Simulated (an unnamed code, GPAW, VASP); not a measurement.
## One calculation of SiC, 3 ways

```xyz
2
Lattice="0.0000 2.1790 2.1790 2.1790 0.0000 2.1790 2.1790 2.1790 0.0000" Properties=species:S:1:pos:R:3 pbc="T T T"
Si    0.0000    0.0000    0.0000
C     3.2685    3.2685    3.2685
```

Alike in all runs: task single point; functional PBE; k mesh 10 × 10 × 10; occupations gaussian, width 0.03 eV; no spin polarisation; no spin-orbit coupling. Pressure is positive in compression and, in plane waves, holds the error of the finite cutoff.

```tsv
program and potentials	plane-wave cutoff (eV)	notes	band gap (eV)	pressure (GPa)
GPAW, GPAW PAW data sets (gpaw-data 1.2.1)	800	-	1.35	4.51
unnamed code, all-electron LAPW, scalar-relativistic	-	-	1.36	3.28
VASP, PBE PAW files C, Si, 520 eV	520	-	1.36	3.21
```

The band gap spans 1.35 (GPAW, GPAW PAW data sets (gpaw-data 1.2.1)) to 1.36 eV (unnamed code, all-electron LAPW, scalar-relativistic), with all-electron results at 1.36. The pressure spans 3.21 (VASP, PBE PAW files C, Si, 520 eV) to 4.51 GPa (GPAW, GPAW PAW data sets (gpaw-data 1.2.1)), with all-electron results at 3.28. The gap is indirect and read on the mesh alone.

The functional is the same throughout but for its coding, so the spread measures potentials, basis and numerics; runs on potential files found faulty are left out.

Cost of the runs:

|  | GPAW | unnamed code | VASP |
| --- | --- | --- | --- |
| wall time | - | 5.4 s | - |
| run on | - | 1 thread | - |
| processor | - | Intel Xeon Platinum 8375C (Ice Lake) | - |
| launch command | `OMP_NUM_THREADS=1 python run.py` | `dft run input.yaml --threads 1 --pin off --max-ram 3072MiB --backend cpu --events-out ev --progress --plain --runs-dir out` | `mpirun -np 1 vasp_std > vasp.out` |

Each time is that of a single run on a shared host, so it is rough. A run may also have computed things that aren't shown. The unnamed code was a development build.
